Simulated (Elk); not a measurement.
## ScF3 under changes of volume

One of the cells (16.150 Å³/atom); the others are scaled copies at fixed shape and fractional positions:

```
CELL_PARAMETERS angstrom
4.01245 0.00000 0.00000
0.00000 4.01245 0.00000
0.00000 0.00000 4.01245
ATOMIC_POSITIONS crystal
Sc 0.00000 0.00000 0.00000
F 0.00000 0.00000 0.50000
F 0.00000 0.50000 0.00000
F 0.50000 0.00000 0.00000
```

- Program: Elk 11.2.3 (patched build)
- Functional: PBEsol
- Potentials or basis: APW+lo converged
- rgkmax: 10
- k mesh: 7 × 7 × 7
- Occupations: fermi-dirac, width 0.05 eV
- Spin: no spin polarisation

```csv
volume (Å³/atom),energy over the lowest point (meV/atom),gap on the mesh (eV)
15.181,23.52,6.64
15.504,10.90,6.53
15.827,3.23,6.43
16.150,0.00,6.32
16.473,?,?
16.796,5.10,6.12
17.119,12.66,6.02
```

Task: What does the run at 16.473 Å³/atom give?

Result: Energy over the lowest point 0.76 meV/atom; gap on the mesh 6.22 eV.

Worked out: A Birch-Murnaghan fit of order 3 (a polynomial in V^(-2/3)) to the other rows has its minimum at 16.25 Å³/atom with B0 = V·E''(V) = 96 GPa and B' = 4.4. It gives 0.76 meV/atom at 16.473 Å³/atom, against the run's 0.76. A straight line through the other rows of the gap, of slope -5.16 eV per unit of ln V, gives 6.22 eV, against the run's 6.22.

Energies are extrapolated to zero smearing.

Caveats: an odd mesh through Γ misses points on the zone boundary, where band edges often lie.

Time and hardware: 7 timed runs behind this (PBEsol equation of state; inputs of 4 atoms) took 3.6 to 5.1 min of wall time each (median 4.2 min), on 4 threads of Arm Neoverse V2. Launch command: `OMP_NUM_THREADS=4 elk`. The hosts were shared, so the times are rough.
